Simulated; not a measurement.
Ta2O5 and a variant

Base: a COD entry, ions relaxed with PBE at fixed cell.

```
Ta O
1.0
     3.67700    0.00000    0.00000
     0.00000    6.21700    0.00000
     0.00000    0.00000    7.79400
Ta O
4 10
Direct
  0.50000 0.50000 0.50000
  0.50000 0.50000 0.00000
  0.00000 0.00000 0.50000
  0.00000 0.00000 0.00000
  0.99858 0.67797 0.50000
  0.00142 0.32203 0.50000
  0.00142 0.67797 0.00000
  0.99858 0.32203 0.00000
  0.50000 0.50000 0.75000
  0.50000 0.50000 0.25000
  0.50000 0.00000 0.50000
  0.50000 0.00000 0.00000
  0.00000 0.00000 0.75000
  0.00000 0.00000 0.25000
```

Atoms are numbered from 1 in the order listed; like atoms form one site, named after its first atom.

All values are calculated (DFT, PBE, plane waves and PAW (field gradients read without the response of the frozen cores, which leaves them typically 4 to 6 % off), scalar-relativistic, 420 eV cutoff, Γ-centred 6×4×3 k-points, Fermi–Dirac smearing 0.02 eV), not measured.

Gradients in 10²¹ V/m²:

```
site       atoms  V_zz base  η base  V_zz variant  η variant
 Ta1        1, 2       63.9    0.80          70.0       0.99
 Ta3        3, 4      -46.5    0.90          50.7       0.59
  O5  5, 6, 7, 8       6.44    0.54          6.56       0.57
  O9       9, 10      -2.76    0.71          2.83       0.54
 O11      11, 12       7.10    0.03          7.29       0.01
 O13      13, 14      -2.45    0.18          1.98       0.92
```

Task: Which change was made?
A. volume scaled by 1.04, ions relaxed
B. volume scaled by 0.95, ions relaxed
C. atom 3 (Ta) moved by 0.15 Å along (0.124, 0.055, 0.064) Å
D. z compressed by 2 %, ions relaxed

Result: D. The largest change of V_zz along a kept axis is on Ta1, from 63.9 to 70.0. The whole tensor moves most on Ta3, by 12.70 along its most changed direction. In per cent, |V_zz| changes by +10 on Ta, +2 to +3 on O (all sites that start above 0.5, bar those whose gradient vanishes or changes sign or whose main axis turns by over 40°). Where |V_zz| stays above 0.1 and the axes keep their order, η moves most on Ta1, from 0.80 to 0.99. On Ta3, O9, O13 the largest principal value lies along another axis in the second run, so the two V_zz can't be compared directly.

This high-symmetry form of Ta2O5 is unstable when cold, to bending of the straight metal–oxygen–metal chains of this idealised model. The symmetry of the cell holds that distortion back, wholly or in part, and it would change the field gradients, the more the larger the distortion. Without spin–orbit coupling the gradients at and beside Ta can be off by some per cent, at some sites by more.
For the base: At this cell the PBE pressure is 8 GPa (principal stresses up to 16 GPa in size), so it isn't the equilibrium cell of PBE. The entry's cell may itself be off. With a gap of 0.3 eV on this mesh, the gradients can still move by some per cent as the k-mesh gets denser.
For the variant: With a gap of 0.4 eV on this mesh, the gradients can still move by some per cent as the k-mesh gets denser. At this changed cell the PBE pressure is 15 GPa.

Timing: 5 timed runs behind this (inputs of 14 atoms) needed 27 to 52 s of wall time each (median 40 s), on one thread of Intel Xeon Platinum 8488C (Sapphire Rapids). Launch command: `dft run input.yaml --threads 1 --pin off --max-ram 3072MiB --backend cpu --events-out ev --progress --plain --runs-dir out`. The hosts were shared, and the program was a development build.
